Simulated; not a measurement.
## Does Ba2ZrS4 in I4/mmm form from BaS and ZrS2?

Plane-wave DFT with scalar-relativistic PAW potentials, cutoff 420 eV, Γ-centred meshes chosen by cell and gap, Gaussian smearing with energies taken to zero width. Every cell was relaxed (cell and atoms) in a run of its own, within the symmetry of its start. Functional: PBE.

The ternary relaxed to I4/mmm, 7 atoms in the computed cell, a = 4.993 Å, c = 15.809 Å; sites (symmetry × multiplicity) Ba 4mm × 4, Zr 4/mmm × 2, S 4mm × 4 + mmm. × 4.

Total energies hold large constants for each element; a whole number of eV per atom of each element is taken off below, which cancels in a balanced reaction.

| compound | lowest structure computed | structures tried | V (Å³/atom) | gap on mesh (eV) | E (eV per formula unit, common shift removed) |
| --- | --- | --- | --- | --- | --- |
| Ba2ZrS4 | I4/mmm | 1 | 28.15 | 0.61 | -12.7563 |
| BaS | Fm-3m | 6 | 33.21 | 2.23 | -3.8642 |
| ZrS2 | P-3m1 | 6 | 26.49 | 1.14 | -4.6537 |

Q: Balance the reaction and work out its energy at 0 K.

A: The balance is 2 BaS + ZrS2 → Ba2ZrS4. ΔE = -0.374 eV per formula unit, -53 meV/atom, and the volume changes by -7.2 %. The ternary lies below these binaries, so it can form from them; whether it is stable also hangs on other ternaries and on other oxidation states, which this balance leaves out. Against the elements it is bound by 1.94 eV/atom, 36 times the size of this reaction energy: most of the binding is already in the binaries, and stability is decided by the small rest. A lower form of a binary that wasn't tried would raise the value, and a lower form of the ternary would lower it.

Spin-orbit coupling is left out, which matters for the bands of heavy elements. Each cell of ZrS2 holds layers, and where no dispersion correction was added their binding is poorly described.

Timing: 6 timed runs behind this needed 1.4 to 65 s of wall time each (median 7.4 s), on 1 to 10 threads of various Arm Neoverse and Intel Xeon processors (where recorded). Launch command of the longest: `dft run input.yaml --threads 2 --pin off --max-ram 5120MiB --backend cpu --events-out ev --progress --plain --runs-dir out`. Some hosts were shared, and the program was a development build.
